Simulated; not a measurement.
**³⁹K NMR of the central transition in KCaCl3**

Cell: a computed structure from the Materials Project (it need not be an observed phase).

```cif
data_KCaCl3
_symmetry_space_group_name_H-M 'Pnma'
_symmetry_Int_Tables_number 62
_cell_length_a 7.5917
_cell_length_b 10.4579
_cell_length_c 7.2090
_cell_angle_alpha 90.000
_cell_angle_beta 90.000
_cell_angle_gamma 90.000
loop_
_atom_site_label
_atom_site_type_symbol
_atom_site_symmetry_multiplicity
_atom_site_Wyckoff_symbol
_atom_site_fract_x
_atom_site_fract_y
_atom_site_fract_z
K K 4 c 0.4297 0.2500 0.0241
Ca Ca 4 a 0.0000 0.0000 0.0000
Cl9 Cl 8 d 0.1996 0.0537 0.3056
Cl17 Cl 4 c 0.5302 0.2500 0.6030
```

One atom of each set is listed.

Method: Kohn–Sham DFT, PBE, plane waves and PAW, scalar-relativistic, 420 eV cutoff, Γ-centred 4×3×4 k-points, Fermi–Dirac smearing 0.02 eV.

³⁹K has I = 3/2 and Q = 60.30 mb (Pyykkö 2018); at 28.2 T its Larmor frequency is ν₀ = 56.1 MHz. Only the quadrupole interaction is simulated: positions count from each site's isotropic chemical shift, and J coupling is left out, as are shift anisotropy and dipolar coupling, which fast spinning averages.

Simulated pattern of one K site (fast magic-angle spinning, Gaussian broadening 0.04 kHz):

(offset (kHz), height): (-1.273, 0), (-1.232, 1), (-1.190, 7), (-1.149, 8), (-1.108, 9), (-1.066, 9), (-1.025, 9), (-0.984, 10), (-0.942, 11), (-0.901, 25), (-0.860, 35), (-0.819, 39), (-0.777, 44), (-0.736, 53), (-0.695, 84), (-0.653, 95), (-0.612, 74), (-0.571, 67), (-0.529, 64), (-0.488, 65), (-0.447, 67), (-0.405, 72), (-0.364, 85), (-0.323, 100), (-0.281, 78), (-0.240, 65), (-0.199, 58), (-0.157, 53), (-0.116, 49), (-0.075, 33), (-0.034, 4), (0.008, 0)

(1) Which |C_Q| and η does the pattern imply?

Results:

(1) The pattern spans 1.15 kHz before broadening and its centre of gravity is at -0.498 kHz, which fixes P_Q; the places of the horns and steps fix η. That gives P_Q = 1.06 MHz, |C_Q| = 1.03 MHz and η = 0.39. The sign of C_Q can't be read from the pattern.

Time and hardware: the run behind this (20 atoms in its input) took 96 s of wall time on one thread of Arm Neoverse V2. The command was `dft run input.yaml --threads 1 --pin off --max-ram 2560MiB --backend cpu --events-out ev --progress --plain --runs-dir out`. The host was shared, and the program was a development build.
